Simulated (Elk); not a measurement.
# CeTe: levels along high-symmetry lines

```
CELL_PARAMETERS angstrom
3.86094 0.00000 0.00000
0.00000 3.86094 0.00000
0.00000 0.00000 3.86094
ATOMIC_POSITIONS crystal
Ce 0.00000 0.00000 0.00000
Te 0.50000 0.50000 0.50000
```

Atom numbers follow the list: Ce1, Te2.

Conventional cell: a = 3.861 Å, b = 3.861 Å, c = 3.861 Å, α = 90.00°, β = 90.00°, γ = 90.00°. Around Ce (atom 1) lie 8 Te at 3.34 Å. Te (atom 2) has 8 Ce at 3.34 Å as nearest neighbours.

The cell is the one relaxed in the Materials Project (mp-1008752), not relaxed further here; entries there can be hypothetical.

Where the f shell is localised, expect the real compound to differ from this run without U.

Runs of this kind can end on a higher state of the open shell or of the magnetic order, so this needn't be the ground state of the method.

Spin–orbit coupling is left out, though it moves levels of the heavy atoms by tenths of an eV or more.

These are results of DFT, PBE, all-electron APW+lo, Dirac cores, scalar-relativistic bands in Elk 11.2.3 with local patches, not measurements.

Settings: a Γ-centred 8×8×8 k mesh, Fermi–Dirac smearing of 0.0816 eV, R·Kmax = 8 on the mean sphere radius, lmax = 10, spin-polarised from start moments Ce1 up, ending with a cell moment of 1.68 μB; no run of a second program bears this one out, and levels, gaps and moments can depend on Elk's basis and start.

Points in fractions of the reciprocal vectors of this cell: Γ (0, 0, 0), X (0, 0.5, 0), M (0.5, 0.5, 0), R (0.5, 0.5, 0.5). The path joins them by straight lines in the order Γ–X–M–Γ–R–X–R–M; legs that retrace an earlier one aren't tabulated. Energies are in eV from the Fermi level.

Question: Metal or insulator at this level of theory?

Answer: No gap opens: metallic or semimetallic.

Question: Tabulate bands 12 to 18 of the spin-up channel, counted from the lowest band of the run, along the path.

Answer: 
| k (1/Å) | point | band 12 | band 13 | band 14 | band 15 | band 16 | band 17 | band 18 |
| --- | --- | --- | --- | --- | --- | --- | --- | --- |
| 0.00 | Γ | -1.65 | -1.64 | -1.64 | -1.64 | 0.21 | 0.29 | 0.30 |
| 0.14 |  | -1.69 | -1.68 | -1.61 | -1.15 | 0.20 | 0.29 | 0.30 |
| 0.27 |  | -1.81 | -1.81 | -1.49 | -0.67 | 0.19 | 0.26 | 0.30 |
| 0.41 |  | -1.99 | -1.99 | -1.32 | -0.28 | 0.18 | 0.20 | 0.27 |
| 0.54 |  | -2.17 | -2.17 | -1.10 | -0.07 | 0.12 | 0.16 | 0.23 |
| 0.68 |  | -2.30 | -2.29 | -0.90 | 0.00 | 0.03 | 0.15 | 0.20 |
| 0.81 | X | -2.34 | -2.34 | -0.81 | -0.02 | 0.02 | 0.15 | 0.19 |
| 0.95 |  | -2.51 | -2.29 | -0.74 | 0.03 | 0.06 | 0.16 | 0.18 |
| 1.08 |  | -2.88 | -2.14 | -0.58 | 0.03 | 0.11 | 0.19 | 0.21 |
| 1.22 |  | -3.27 | -1.91 | -0.48 | 0.02 | 0.04 | 0.24 | 0.26 |
| 1.36 |  | -3.58 | -1.64 | -0.68 | 0.02 | 0.05 | 0.29 | 0.39 |
| 1.49 |  | -3.77 | -1.42 | -1.05 | 0.05 | 0.06 | 0.33 | 0.47 |
| 1.63 | M | -3.84 | -1.33 | -1.23 | 0.06 | 0.07 | 0.35 | 0.48 |
| 1.76 |  | -3.81 | -1.41 | -1.05 | 0.05 | 0.06 | 0.33 | 0.47 |
| 1.90 |  | -3.71 | -1.61 | -0.68 | 0.03 | 0.03 | 0.27 | 0.44 |
| 2.03 |  | -3.55 | -1.80 | -0.40 | -0.01 | 0.00 | 0.21 | 0.40 |
| 2.17 |  | -3.34 | -1.91 | -0.45 | -0.07 | 0.07 | 0.18 | 0.36 |
| 2.30 |  | -3.07 | -1.92 | -0.73 | -0.20 | 0.17 | 0.19 | 0.33 |
| 2.44 |  | -2.73 | -1.84 | -1.06 | -0.47 | 0.19 | 0.25 | 0.31 |
| 2.58 |  | -2.34 | -1.73 | -1.33 | -0.89 | 0.20 | 0.28 | 0.30 |
| 2.71 |  | -1.83 | -1.65 | -1.53 | -1.39 | 0.20 | 0.29 | 0.30 |
| 2.78 | Γ | -1.65 | -1.64 | -1.64 | -1.64 | 0.21 | 0.29 | 0.30 |
| 2.85 |  | -1.84 | -1.72 | -1.44 | -1.44 | 0.21 | 0.29 | 0.30 |
| 2.98 |  | -2.22 | -2.22 | -1.04 | -1.03 | 0.19 | 0.29 | 0.29 |
| 3.11 |  | -2.59 | -2.59 | -0.67 | -0.66 | 0.17 | 0.29 | 0.29 |
| 3.25 |  | -2.97 | -2.97 | -0.39 | -0.38 | 0.14 | 0.30 | 0.30 |
| 3.38 |  | -3.38 | -3.38 | -0.19 | -0.18 | 0.08 | 0.33 | 0.35 |
| 3.52 |  | -3.82 | -3.38 | -0.06 | -0.05 | 0.00 | 0.33 | 0.41 |
| 3.65 |  | -4.25 | -3.43 | -0.05 | 0.02 | 0.03 | 0.34 | 0.44 |
| 3.78 |  | -4.63 | -3.82 | 0.02 | 0.06 | 0.07 | 0.34 | 0.46 |
| 3.92 |  | -4.92 | -4.45 | 0.08 | 0.09 | 0.10 | 0.32 | 0.48 |
| 4.05 |  | -5.11 | -4.97 | 0.10 | 0.11 | 0.12 | 0.31 | 0.49 |
| 4.19 | R | -5.17 | -5.17 | 0.10 | 0.11 | 0.12 | 0.30 | 0.49 |
| 4.32 |  | -5.10 | -4.97 | 0.10 | 0.11 | 0.12 | 0.31 | 0.50 |
| 4.46 |  | -4.92 | -4.41 | 0.08 | 0.09 | 0.10 | 0.32 | 0.49 |
| 4.59 |  | -4.64 | -3.63 | 0.00 | 0.05 | 0.09 | 0.35 | 0.47 |
| 4.73 |  | -4.24 | -2.82 | -0.10 | -0.01 | 0.07 | 0.38 | 0.44 |
| 4.86 |  | -3.76 | -2.24 | -0.15 | -0.08 | 0.05 | 0.34 | 0.37 |
| 5.00 |  | -3.23 | -2.09 | -0.40 | 0.04 | 0.05 | 0.23 | 0.27 |
| 5.14 |  | -2.73 | -2.20 | -0.65 | 0.03 | 0.12 | 0.15 | 0.18 |
| 5.27 |  | -2.39 | -2.32 | -0.80 | 0.00 | 0.03 | 0.15 | 0.19 |
| 5.34 | X | -2.34 | -2.34 | -0.81 | -0.02 | 0.02 | 0.15 | 0.19 |
| 6.49 | R | -5.17 | -5.17 | 0.10 | 0.11 | 0.12 | 0.30 | 0.49 |
| 6.61 |  | -5.11 | -5.01 | 0.10 | 0.11 | 0.12 | 0.31 | 0.49 |
| 6.74 |  | -4.93 | -4.54 | 0.08 | 0.10 | 0.11 | 0.32 | 0.48 |
| 6.86 |  | -4.66 | -3.83 | -0.03 | 0.09 | 0.10 | 0.34 | 0.48 |
| 6.99 |  | -4.35 | -2.97 | -0.41 | 0.08 | 0.08 | 0.39 | 0.47 |
| 7.11 |  | -4.05 | -2.08 | -0.90 | 0.07 | 0.07 | 0.38 | 0.47 |
| 7.24 |  | -3.86 | -1.43 | -1.19 | 0.06 | 0.07 | 0.35 | 0.47 |
| 7.30 | M | -3.84 | -1.33 | -1.23 | 0.06 | 0.07 | 0.35 | 0.48 |

Run time: the Elk run behind this (2 atoms in its input) took 3.7 min on one thread (processor not recorded). The command was `OMP_NUM_THREADS=1 elk`.
